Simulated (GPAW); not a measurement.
Runs of GPAW 26.7.0 on Al. It takes space group P6_3/mmc (No. 194, hexagonal). The conventional cell has a = 2.812 Å, b = 2.812 Å, c = 4.867 Å, α = 90.00°, β = 90.00°, γ = 120.00°. Al (site symmetry -6m2) is surrounded by 12 Al at 2.81 to 2.93 Å. This isn't the form of Al at room conditions, which is fcc.

| level | gap on the mesh (eV) | pressure (GPa) | relaxed volume (Å³/atom) |
| --- | --- | --- | --- |
| PBEsol+D3 | none | 0.1 | 16.01 |
| PBEsol+D3(BJ) | none | -0.1 | (a) |
| PBEsol+D4 | none | 0.1 | (b) |
| PBEsol+D3(BJ)+ATM | none | 0.0 | 15.79 |
| PBEsol | none | 0.0 | 16.34 |

Alike in all rows: task relaxation of cell and atoms; potentials or basis PAW data sets generated in the run's folder for this functional, pw; no spin polarisation; cell relaxed; k mesh 11 × 11 × 6; cutoff (eV) 600; smearing fermi-dirac 0.05 eV.

**Question.** Estimate the missing entries.

**Answer.** (a) 15.74; (b) 15.95.

Caveats: the real-space grid changes only in steps as the cell moves; pairwise dispersion overbinds metals, which lowers pressure and volume (some runs).

A k mesh can miss the band edges.

A gap of «none» marks a metal or a gap under the smearing width.

Not every run made on this cell is shown here.

Run times: 5 timed runs behind this (inputs of 2 atoms) took 34 to 47 s of wall time each (median 37 s), on one thread of Intel Xeon 6975P-C (Granite Rapids). Among them: PBEsol+D3(BJ) cell relaxation, 34 s; PBEsol cell relaxation, 47 s. The times give a sense of scale, and aren't a controlled comparison. The hosts were shared, so the times are rough.
